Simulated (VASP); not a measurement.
# Levels at Γ with a hybrid functional in VASP: time against k mesh

VASP 6.6.1. In each row only this setting changes. Both runs of a row used the same kind of processor and as many cores (4) on a shared host; rows can differ in both.

| Material | Functional | Atoms | k mesh, loosest | Irreducible k points | Time (s) | k mesh, tightest | Irreducible k points | Time (s) | Ratio |
|---|---|---|---|---|---|---|---|---|---|
| BeS (F-43m) | LDA0 | 2 | 4 × 4 × 4 | 8 | 6.0 | 8 × 8 × 8 | 29 | 66 | 11.0 |
| Si (Fd-3m) | HSE03 | 2 | 2 × 2 × 2 | 3 | 19 | 8 × 8 × 8 | 29 | 319 | 16.5 |
| PbSe (Fm-3m) | r2SCAN-EpsX | 2 | 2 × 2 × 2 | 3 | 72 | 6 × 6 × 6 | 16 | 345 | 4.8 |
| CsI (Pm-3m) | HSE03 | 2 | 2 × 2 × 2 | 4 | 23 | 6 × 6 × 6 | 20 | 407 | 17.4 |
| AgCl (Fm-3m) | PBE-EpsX | 2 | 2 × 2 × 2 | 3 | 90 | 8 × 8 × 8 | 29 | 682 | 7.6 |

The tightest run takes 4.8 to 17.4 times as long as the loosest, 11.0 times in the median. These times include fixed costs, such as the start and steps that the setting doesn't touch.
